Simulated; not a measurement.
**A point defect in CdTe**

The calculation used DFT PBEsol, scalar-relativistic, plane waves, PAW. Settings: 420 eV cutoff, 2×2×2 k-mesh, shifted by half a step, Gaussian smearing of 0.01 eV, collinear spin in charge 0 alone.

Host crystal, relaxed:

```cif
data_structure
_symmetry_space_group_name_H-M 'P 1'
_symmetry_Int_Tables_number 1
_cell_length_a 4.5899
_cell_length_b 4.5899
_cell_length_c 4.5899
_cell_angle_alpha 60.000
_cell_angle_beta 60.000
_cell_angle_gamma 60.000
_cell_volume 68.37
loop_
_atom_site_label
_atom_site_type_symbol
_atom_site_fract_x
_atom_site_fract_y
_atom_site_fract_z
_atom_site_occupancy
Cd1 Cd 0.00000 0.00000 0.00000 1
Te1 Te 0.75000 0.75000 0.75000 1
```

Supercell of 32 atoms, rows in host cell vectors: -1 -1 3; -1 -1 -1; 3 -1 -1. Atoms relax at the host's cell from a start displaced at random by 0.06 Å near the defect, so other minima may exist. The cell is small, so energies carry finite-size errors of tenths of an eV. The host's Kohn–Sham gap is 0.65 eV. Atoms are taken from and returned to the elements' standard states. Charged cells are corrected for image charges with the computed static dielectric tensor (mean 12.0) and aligned with the host's potential at far atoms (alignment terms reach 0.02 eV; the program doubts the alignment in some charges, where it is up to 0.02 eV). No band-filling term is added, and the Fermi level counts from the host's valence band top.

Spin-orbit coupling is left out, which matters for the bands and energies of heavy elements.

The defect is a foreign atom on a Cd site at (0.000, 0.000, 0.000) of the host cell.

| charge | E_f at the valence band top (eV) | over the neutral state (eV) | moment (μB) | largest move (Å) | atoms near the site |
| --- | --- | --- | --- | --- | --- |
| 0 | 1.59 | 0.00 | 0.50 | 0.09 | 1 Te at 2.71 Å, 3 Te at 2.72 Å |
| -1 | 1.74 | 0.14 | 0.00 | 0.09 | 3 Te at 2.72 Å, 1 Te at 2.73 Å |

Among the charges computed the stable one is 0 at the valence band top, changing to -1 at 0.14 eV. In charge 0 the cell has partly filled bands: a level of the defect may be part filled, the carrier may sit in the host's bands, or levels may cross between the k points, so transitions that involve it are doubtful. Fractional moments come from partly filled bands of the small cell.

(1) Which element is it? Judge by the nearest distance in charge 0 and covalent radii.
A. Au
B. Sr
C. Re
D. C
E. Cl

## Answers

(1) A. The nearest neighbour is Te at 2.71 Å, and the summed covalent radii with Te are 2.74 Å for Au, 2.14 Å for C, 2.40 Å for Cl, 2.89 Å for Re, 3.33 Å for Sr, so Au fits best. Bonds can miss such sums by a tenth of an ångström or more.

Cost: 3 runs of about 36 core-minutes in all, on AMD EPYC 9R45 (Zen 5) (shared hosts).